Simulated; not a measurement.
**What is wrong with this input? (Al₂Ru)**

Intended: Al₂Ru, r2SCAN, plane waves and PAW. The input:

```yaml
crystal:
  lattice:
    - [0.0, 7.5397031611, 8.2987829737]
    - [4.4455346534, 0.0, 8.2987829737]
    - [4.4455346534, 7.5397031611, 0.0]
  atoms:
    - { symbol: Al, position: [0.07906103, 0.42093897, 0.07906103] }
    - { symbol: Al, position: [0.42093897, 0.07906103, 0.42093897] }
    - { symbol: Al, position: [0.17093897, 0.82906103, 0.17093897] }
    - { symbol: Al, position: [0.82906103, 0.17093897, 0.82906103] }
    - { symbol: Ru, position: [0.75, 0.75, 0.75] }
    - { symbol: Ru, position: [0.5, 0.5, 0.5] }
basis:
  ecutwfc: 500
kpoints:
  mp_grid: { grid: [4, 4, 4] }
hamiltonian:
  xc: r2scan
scf:
  occupations: { method: gaussian, width: 0.1 }
  max_iter: 75
output:
  forces: true
  stress: true
  eigenvalues: true
```

Command:

```bash
dft run input.yaml --threads 1 --pin off --max-ram 2560MiB --backend cpu --events-out ev --progress --plain --runs-dir out
```

From the log (HF is the Harris–Foulkes energy, dr2 the density residual in eV):

```text
Pseudopotential: Al, paw, valence charge 3, recommended cutoff 500 eV (meta_gga)
Pseudopotential: Ru, paw, valence charge 16, recommended cutoff 500 eV (meta_gga)
Crystal: 6 atoms, lattice volume = 556.317 Å³
Basis set: ecut = 500 eV, 14121 PW (Γ), exchange–correlation on 360×288×256 points (64 copies of the dense FFT grid, shifted against one another)
Bands: 28, of which v1, the nominal top of the filled ones, is band 22 counted from 1 (21 counted from 0)
Symmetry: 8 space group operations
Space group: Fddd (ITA 70), of the structure as read, at distance tolerance 8.2e-5 Å
k-points: 18 of 64
PAW frozen core: Al, regenerated for the run's functional (the file was generated under x = pbe(κ = 0.804, μ = 0.2195), c = pbe(β = 0.0667))
PAW frozen core: Ru, regenerated for the run's functional (the file was generated under x = pbe(κ = 0.804, μ = 0.2195), c = pbe(β = 0.0667))
Initial density: superposition of atomic densities, corrected by the library's trained network
SCF iter   1: HF=-13916.159843 eV  Δρ=4.58e-2  dr2=3.78e1  dr2_τ=1.14e0
SCF iter   2: HF=-13917.521330 eV  Δρ=9.31e-2  dr2=1.57e2  dr2_τ=9.29e0  recentre
automatic band count: the SCF goes on with 34 bands, as 28 were too few: the levels above may hold too much charge
SCF iter   3: HF=-13914.882117 eV  Δρ=2.28e-2  dr2=8.06e0  dr2_τ=1.11e-1
SCF iter   4: HF=-13914.604513 eV  Δρ=9.25e-3  dr2=1.97e0  dr2_τ=3.71e-2
   ...
SCF iter  23: HF=-13914.691864 eV  Δρ=5.23e-5  dr2=9.79e-6  dr2_τ=8.62e-7
SCF iter  24: HF=-13914.691864 eV  Δρ=2.38e-5  dr2=2.08e-6  dr2_τ=1.06e-7
SCF iter  25: F=-13914.691865 eV  HF=-13914.691865 eV  Δρ=3.23e-6  dr2=3.83e-8  dr2_τ=3.93e-9
SCF 1 converged in 25 iterations: F = -13914.691865 eV  dr2 = 3.83e-8
SCF converged after 25 iterations
Free energy (F): -13914.691865 eV
E sigma→0 (E₀):  -13914.590514 eV
Entropy (-TS):   -0.202701 eV (-33.784 meV/atom)
Fermi energy:    -0.750690 eV
--- Forces (eV/Å), atoms counted from 1 ---
  atom   1  Al     0.00000000    -0.08381993     0.00000000
  atom   2  Al    -0.00000000     0.08381993     0.00000000
  atom   3  Al    -0.00000000     0.08381993     0.00000000
  atom   4  Al     0.00000000    -0.08381993     0.00000000
  atom   5  Ru    -0.00000000    -0.00000000     0.00000000
  atom   6  Ru     0.00000000     0.00000000     0.00000000
--- Stress (GPa, compression-positive) ---
       -2.416330      -0.000000      -0.000000
       -0.000000      -2.258952       0.000000
       -0.000000       0.000000      -2.473681
  P = ⅓ Tr σ = -2.3830 GPa (-23.830 kbar)
```

Problem. What is the cause?
A. Lattice vectors in bohr read as angstrom
B. No empty bands beside a smearing
C. No spin polarisation on a magnet
D. An atom left out of the cell, with fixed occupations
E. A Hubbard U on a shell that the atom lacks

Solution. A. Every length is 1.89 times too long, so the atoms are nearly free. The cure is the vectors in angstrom.

Mended input, as a difference (which also takes the mesh and smearing and iteration limit of the reference run):

```diff
 crystal:
   lattice:
-    - [0.0, 7.5397031611, 8.2987829737]
-    - [4.4455346534, 0.0, 8.2987829737]
-    - [4.4455346534, 7.5397031611, 0.0]
+    - [0.0, 3.9898374997, 4.3915250777]
+    - [2.3524746913, 0.0, 4.3915250777]
+    - [2.3524746913, 3.9898374997, 0.0]
 kpoints:
-  mp_grid: { grid: [4, 4, 4] }
+  mp_grid: { grid: [10, 10, 10] }
 scf:
-  occupations: { method: gaussian, width: 0.1 }
-  max_iter: 75
+  occupations: { method: gaussian, width: 0.01 }
```

The mended run converges, with a largest force of 0.002 eV/Å, a pressure of 0.04 GPa. The faulty run's energy lay 5.51 eV per atom higher.

The mended run took 81 s on 1 thread of Oxide Virtual Turin-like Processor (Zen 5), with other jobs on the host, peak memory 0.94 GiB.